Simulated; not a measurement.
## Hf on a Si site in SiC

Level of theory: PBE, no spin polarisation, scalar-relativistic; plane waves to 420 eV (PAW set soft_2), k-mesh 2×2×2 shifted by half a step.

The relaxed host crystal (Kohn–Sham gap 1.37 eV):

```yaml
crystal:
  lattice:
    - [0.00000, 2.18986, 2.18986]
    - [2.18986, 0.00000, 2.18986]
    - [2.18986, 2.18986, 0.00000]
  atoms:
    - { symbol: Si, position: [0.25000, 0.25000, 0.25000] }
    - { symbol: C, position: [0.00000, 0.00000, 0.00000] }
```

Supercell of 32 atoms, rows of the matrix [[1,1,-3],[1,1,1],[1,-3,1]] times the cell vectors; Hf on a Si site at (0.250, 0.250, 0.250) in fractions of the cell above. Atoms are relaxed at the host's cell.

Distances from the Hf atom (Å), by shell of the perfect crystal:

| shell | perfect crystal | relaxed, charge 0 |
| --- | --- | --- |
| 4 C | 1.90 | 2.09 |

| charge | gap of the cell on the mesh (eV) | carriers |
| --- | --- | --- |
| 0 | 2.38 | none in the bands |

On this mesh the host's own supercell has a gap of 2.69 eV.

Formation energy of the neutral defect: 1.88 eV, taking atoms from and to the elements' standard states (no corrections for gases), so it belongs to those chemical potentials alone.

Relaxed cell at charge 0:

```
SiC Hf_Si charge 0
1.0
    -4.3797   -4.3797    4.3797
     4.3797    4.3797    4.3797
    -4.3797    4.3797   -4.3797
Hf Si C
1 15 16
Direct
  0.0000 0.2500 0.0000
  0.2518 0.2500 0.7460
  0.0000 0.5018 0.7460
  0.5000 0.2500 0.5000
  0.2540 0.5040 0.5057
  0.0000 0.7500 0.5000
  0.7460 0.2500 0.2518
  0.5057 0.5040 0.2540
  0.2540 0.7557 0.2540
  0.0000 0.9960 0.2518
  0.7460 0.5018 0.0000
  0.5000 0.7500 0.0000
  0.2518 0.9960 0.0000
  0.7482 0.7443 0.7482
  0.4943 0.9982 0.7482
  0.7482 0.9982 0.4943
  0.2761 0.5261 0.2761
  0.4977 0.5017 0.0000
  0.2517 0.7477 0.0000
  0.7483 0.4960 0.7483
  0.5023 0.7523 0.7540
  0.2460 0.9983 0.7483
  0.0000 0.5017 0.4977
  0.7540 0.7523 0.5023
  0.5023 0.0040 0.5023
  0.2517 0.2500 0.4977
  0.0000 0.7477 0.2517
  0.7483 0.9983 0.2460
  0.4977 0.2500 0.2517
  0.0000 0.9739 0.0000
  0.7239 0.2500 0.0000
  0.0000 0.2500 0.7239
```

Caveats: semilocal functionals make gaps too small, which shifts levels too; small supercell, so energies and levels can be off by tenths of an eV; the atoms kept the symmetry of the start, so a distorted state could lie lower.

Cost: 4 of the runs behind this (inputs of 2 to 32 atoms) needed 1 to 10 s of wall time each, on 8 threads of Arm Neoverse V1. Among them: PBE cell relaxation (2 atoms), 1.6 s; PBE single point (32 atoms), 1.8 s; PBE relaxation (32 atoms), 10 s. Launch command: `dft run input.yaml --threads 8 --pin off --max-ram 16384MiB --backend cpu --events-out ev --progress --plain --runs-dir out`. The times give a sense of scale, and aren't a controlled comparison. The machines were shared, and the program was a development build.
